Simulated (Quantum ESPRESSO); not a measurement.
Runs of Quantum ESPRESSO 7.5 on NbB2. It takes space group P6/mmm (No. 191, hexagonal). The conventional cell has a = 3.086 Å, b = 3.086 Å, c = 3.306 Å, α = 90.00°, β = 90.00°, γ = 120.00°. Nb (site symmetry 6/mmm) has 12 B at 2.43 Å as nearest neighbours. B (site symmetry -6m2) has 3 B at 1.78 Å as nearest neighbours. 

| task | level | potentials or basis | cell | k mesh | cutoff (eV) | form of the LDA correlation | SCF threshold | symmetry | gap on the mesh (eV) | pressure (GPa) |
| --- | --- | --- | --- | --- | --- | --- | --- | --- | --- | --- |
| band structure | LDA | GBRV 1.5 LDA | as given | 10 × 10 × 8 | 612 | PZ81 | 6e-10 Ry | - | none | (a) |
| single point | PBEsol | GBRV 1.5 PBEsol | atoms moved at random, drawn with an rms of 0.05 Å | 10 × 10 × 8 | 612 | - | 6e-10 Ry | - | none | 0.7 |
| band structure | PBEsol | GBRV 1.5 PBEsol | as given | 10 × 10 × 8 | 612 | - | 6e-10 Ry | - | none | 0.2 |
| band structure | r2SCAN | SG15 PBE 1.2 | as given | 8 × 8 × 6 | 952 | - | 1e-08 Ry | off | none | 3.7 |

Alike in all rows: no spin polarisation; smearing fermi-dirac 0.05 eV.

Fill in the values left out.

(a) -4.9.

Caveats: the potentials were made for another functional, which shifts forces and pressure (some runs).

A k mesh can miss the band edges, and the runs leave out spin-orbit coupling on Nb.

A gap of «none» marks a metal or a gap under the smearing width.

Wall time of the runs with 3 atoms in the input: PBEsol band structure, 13 s; LDA band structure, 13 s; PBEsol single point, 31 s; r2SCAN band structure, 2 min. They ran on 2 MPI ranks of Arm Neoverse V2. This isn't a like-for-like benchmark. The hosts were shared with other jobs, which can slow a run.
